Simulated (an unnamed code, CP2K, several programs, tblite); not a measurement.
Energy against volume for Ga2Ag2SeS3 (C2) from a database of computed structures, at fixed shape and fractional coordinates, computed by several methods (PBE and r2SCAN, where shown, with plane waves in the unnamed code); the cell shown is that of r2SCAN. With free coordinates or axes held, a curve is too stiff, and on another method's shape its minimum isn't the method's own volume. Space group C2 (No. 5), monoclinic; conventional cell a = 11.993 Å, b = 5.763 Å, c = 5.876 Å, β = 118.6°, 22.29 Å³ an atom. Ga has 3 S at 2.29–2.30 Å and 1 Se at 2.40 Å; Ag has 3 S at 2.55–2.56 Å and 1 Se at 2.67 Å; Se has 2 Ga at 2.40 Å and 2 Ag at 2.67 Å; S has 2 Ga at 2.29–2.30 Å and 2 Ag at 2.55–2.56 Å; S has 2 Ga at 2.29 Å and 2 Ag at 2.55 Å. The values are computed, spin-unpolarised, and not measurements. Energies count from each curve's lowest point; fits are third-order Birch-Murnaghan.

```xyz
8
Lattice="5.9965 -2.8817 -0.0473 5.9965 2.8817 -0.0473 -2.7690 0.0000 5.1824" Properties=species:S:1:pos:R:3 pbc="T T T"
Ga    5.0713    0.6899    4.5030
Ga    4.1527    0.6899    0.5848
Ag    6.5881   -2.0930    1.8600
Ag    2.6359   -2.0930    3.2278
Se    4.6120    2.0030    2.5439
S     2.4357   -0.7533    1.0556
S     6.7883   -0.7533    4.0321
S     5.9965   -0.5141   -0.0473
```

GFN2-xTB (tblite), on the shape of the cell shown, as a cluster of 64 atoms at the zone centre:

| V (Å³/atom) | E (meV/atom) |
| --- | --- |
| 19.618 | 211.65 |
| 20.956 | 98.08 |
| 22.294 | 33.07 |
| 23.631 | 3.67 |
| 24.969 | 0.00 |

The lowest point is an end point, so the minimum isn't bracketed.

Question: PBE, on the shape of its own relaxed cell, gives
```tsv
V (Å³/atom)	E (meV/atom)
21.587	17.47
22.275	4.11
22.964	0.00
23.653	3.67
24.342	13.88
```
What equilibrium volume and bulk modulus follow?

Answer: V₀ = 22.96 Å³ an atom and B₀ = 60 GPa.

PBE/DZVP (CP2K), on the shape of the cell shown:
```
V (Å³/atom)  E (meV/atom)
     19.618        139.02
     20.956         47.87
     22.294          5.48
     23.631          0.00
     24.969         22.22
```
V₀ = 23.19 Å³ an atom and B₀ = 63 GPa.

light PBE (260 eV, its own mesh), on the shape of the cell shown:
```
V (Å³/atom)  E (meV/atom)
     20.510         87.53
     21.402         25.42
     22.294          0.00
     23.185          1.34
     24.077         14.33
     24.969         23.97
```
The points scatter about a smooth fit, as a low cutoff and a light mesh can make them, so no fit is quoted.

Question: r2SCAN, on the shape of its own relaxed cell, gives

| V (Å³/atom) | E (meV/atom) |
| --- | --- |
| 20.956 | 19.40 |
| 21.625 | 4.55 |
| 22.294 | 0.00 |
| 22.962 | 4.13 |
| 23.631 | 15.57 |

What equilibrium volume and bulk modulus follow?

Answer: V₀ = 22.29 Å³ an atom and B₀ = 69 GPa.

Wall times, where recorded: PBE single point in the unnamed code (11 runs, 8 atoms), 1.2 to 10 s each on 2 threads; r2SCAN single point in the unnamed code (5 runs, 8 atoms), 20 to 22 s each on 2 threads. They ran on Arm Neoverse V2. The hosts were shared, so the times are rough. The unnamed code was a development build.
